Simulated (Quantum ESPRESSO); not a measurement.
The system is HgS.

```
CELL_PARAMETERS angstrom
0.00000 2.79076 2.79076
2.79076 0.00000 2.79076
2.79076 2.79076 0.00000
ATOMIC_POSITIONS crystal
Hg 0.00000 0.00000 0.00000
S 0.50000 0.50000 0.50000
```

Measurements of this composition are mostly on another form, of space group No. 152.

```yaml
Program: Quantum ESPRESSO 7.5
Task: single point
Functional: PBE
Potentials_or_basis: SSSP 1.3 efficiency PBE
Cutoff: 816 eV
Density_cutoff: 5987 eV
k_mesh: 8 × 8 × 8
Occupations: fermi-dirac, width 0.05 eV
Spin: no spin polarisation
```

On this cell: pressure -0.9 GPa; largest force zero by symmetry; band gap on the k mesh none (metal or under the smearing width).

The same run follows on a disturbed copy (atoms moved at random, drawn with an rms of 0.05 Å):

```
CELL_PARAMETERS angstrom
0.00000 2.79076 2.79076
2.79076 0.00000 2.79076
2.79076 2.79076 0.00000
ATOMIC_POSITIONS crystal
Hg 0.98708 0.00570 0.00066
S 0.50421 0.49313 0.50371
```

Question: What changes?

Answer: The energy (extrapolated to zero smearing) moves by +1.5 meV/atom; pressure -0.8 GPa; largest force 0.094 eV/Å; band gap on the k mesh none (metal or under the smearing width).

Forces on the atoms (eV/Å):
```
Hg  -0.038  0.084  0.018
S    0.038 -0.084 -0.018
```

Stress tensor (GPa, compression positive):
```
-0.80  0.02  0.00
 0.02 -0.63 -0.01
 0.00 -0.01 -0.83
```

Cost: of two timed runs behind this (PBE single point; inputs of 2 atoms), the shorter took 33 s of wall time and the longer 4.2 min, on one thread of Arm Neoverse V1. Launch command: `OMP_NUM_THREADS=1 pw.x -in pw.in > pw.out`. The hosts were shared with other jobs, which can slow a run.
